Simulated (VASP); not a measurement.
WN2: single point with PBE+D3(BJ)

The system is WN2.

```xyz
9
Lattice="3.0059 0.0000 0.0000 -1.5030 2.6032 0.0000 0.0000 0.0000 14.2099" Properties=species:S:1:pos:R:3 pbc="T T T"
W     0.0000    0.0000    0.0000
W     1.5030    0.8677    4.7366
W     0.0000    1.7355    9.4732
N     0.0000    1.7355   13.1694
N     0.0000    0.0000   10.5138
N     0.0000    0.0000    3.6961
N     1.5030    0.8677    1.0405
N     1.5030    0.8677    8.4327
N     0.0000    1.7355    5.7771
```

```
Program             : VASP 6.6.1
Task                : single point
Functional          : PBE
Dispersion          : D3(BJ)
Potentials or basis : VASP PAW PBE potentials, release 64 (W_sv, N)
Cutoff              : 520 eV
k mesh              : 15 × 15 × 4
Occupations         : gaussian, width 0.01 eV
Spin                : no spin polarisation
```

```
Pressure                   : 1.2 GPa
Largest force              : 0.104 eV/Å
Band gap on the k mesh     : 0.11 eV
Dispersion energy per atom : -0.256 eV
```

Forces on the atoms (eV/Å):
```
W    0.000  0.000  0.000
W    0.000  0.000  0.000
W    0.000  0.000  0.000
N    0.000  0.000 -0.104
N    0.000  0.000  0.104
N    0.000  0.000 -0.104
N    0.000  0.000  0.104
N    0.000  0.000 -0.104
N    0.000  0.000  0.104
```

Stress tensor (GPa, compression positive):
```
1.41 0.00 0.00
0.00 1.41 0.00
0.00 0.00 0.83
```

Levels at points of the mesh, in eV from the valence-band top:
```tsv
k point	band 34	band 35	band 36	band 37	band 38	band 39
(0.00, 0.00, 0.00)	-0.34	-0.31	-0.31	0.11	0.11	0.13
(0.00, 0.00, 0.50)	-0.33	-0.33	-0.33	0.12	0.12	0.12
```

Run time: 5.2 min on 1 thread of Intel(R) Xeon(R) 6975P-C (Granite Rapids), with other jobs on the host, peak memory 0.51 GiB.

Caveat: spin-orbit coupling is left out, which moves the levels of the heavy elements; an odd mesh through Γ misses points on the zone boundary, where band edges often lie. Expect the measured gap to be larger: semilocal functionals such as PBE lack the derivative discontinuity.
